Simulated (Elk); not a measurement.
Changing the Hamiltonian for KBr

```yaml
crystal:
  lattice:
    - [4.04350, 0.00000, 0.00000]
    - [0.00000, 4.04350, 0.00000]
    - [0.00000, 0.00000, 4.04350]
  atoms:
    - { symbol: K, position: [0.00000, 0.00000, 0.00000] }
    - { symbol: Br, position: [0.50000, 0.50000, 0.50000] }
```

Atom numbers follow the list: K1, Br2.

The cell is the one relaxed in the Materials Project (mp-570891), not relaxed further here; entries there can be hypothetical.

Computed with DFT, PBE, all-electron APW+lo, Dirac cores, scalar-relativistic bands in Elk 11.2.3 with local patches.

Sampling and basis: a Γ-centred 7×7×7 k mesh, Fermi–Dirac smearing of 0.0272 eV, R·Kmax = 8 on the mean sphere radius, lmax = 10, no spin polarisation; local orbitals for empty d or f shells were added to the species files; no run of a second program bears this one out, and levels, gaps and moments can depend on Elk's basis and start.

Sphere radii are held at K 2.40, Br 2.40 bohr in all runs.

| run | gap on the k mesh (eV) | sphere charge K1 (e) | sphere charge Br2 (e) |
| --- | --- | --- | --- |
| base (PBE) | 3.91 | 17.577 | 33.520 |
| TB-mBJ exchange potential | 6.34 | 17.648 | 33.679 |
| TB-mBJ exchange potential and spin-orbit coupling | 6.31 | 17.648 | 33.679 |
| spin-orbit coupling on | 3.88 | 17.577 | 33.520 |

TB-mBJ is a potential without an energy functional, made for band gaps.

Timing: 4 timed runs behind this (inputs of 2 atoms) took 45 s to 3.1 min of wall time each, on one thread of Arm Neoverse N1 or Intel Xeon Platinum 8488C (Sapphire Rapids). Launch command: `OMP_NUM_THREADS=1 elk`. The hosts were shared, so the times are rough.
